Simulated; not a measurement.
**How the functional moves the response of BeSe (F-43m) (PBEsol, r²SCAN)**

```
CELL_PARAMETERS angstrom
0.00000 2.56405 2.56405
2.56405 0.00000 2.56405
2.56405 2.56405 0.00000
ATOMIC_POSITIONS crystal
Be 0.00000 0.00000 0.00000
Se 0.75000 0.75000 0.75000
```

This cell (16.86 Å³ an atom) was relaxed by PAW under PBEsol, and each functional gets its own cell relaxed so. Quantity: Kohn-Sham band edges (generalised Kohn-Sham for r²SCAN; the gap between refined extrema, the direct gap on the fine mesh).

Runs: (1) PBEsol, all-electron LAPW, scalar-relativistic; k mesh 8×8×8, fixed occupations, basis error target 1 meV/atom. (2) r²SCAN, all-electron LAPW, scalar-relativistic; k mesh 8×8×8, fixed occupations, basis error target 1 meV/atom.

Under PBEsol: gap = 2.46 eV, least direct gap = 4.29 eV, electron conductivity mass = 0.338 mₑ, ε∞ without local fields (PAW) = 6.62.

Question: Which way does r²SCAN move the volume, and by how much?

Answer: a = 5.162 Å, 17.19 Å³ an atom: 2.0 % larger.

Question: What does r²SCAN give for these quantities?

Answer: 

```csv
quantity,PBEsol,r²SCAN,change
gap,2.46 eV,3.12 eV,+27 %
least direct gap,4.29 eV,5.04 eV,+17 %
electron conductivity mass,0.338 mₑ,0.344 mₑ,+2 %
ε∞ without local fields (PAW),6.62,5.77,-13 %
```

Known limits: no spin-orbit coupling on heavy atoms; semilocal gaps are low, and light masses and ε∞ follow the gap.

Run times: 6 timed runs behind this (inputs of 2 atoms) took 7.1 to 68 s of wall time each (median 40 s), on one thread of Arm Neoverse V1 or Intel Xeon Platinum 8488C (Sapphire Rapids). Of these: r2SCAN band structure (2 runs), 37 to 42 s each; PBEsol band structure (2 runs), 46 to 68 s each. Each time covers all that its run computed. The hosts were shared, so the times are rough. The program was a development build.
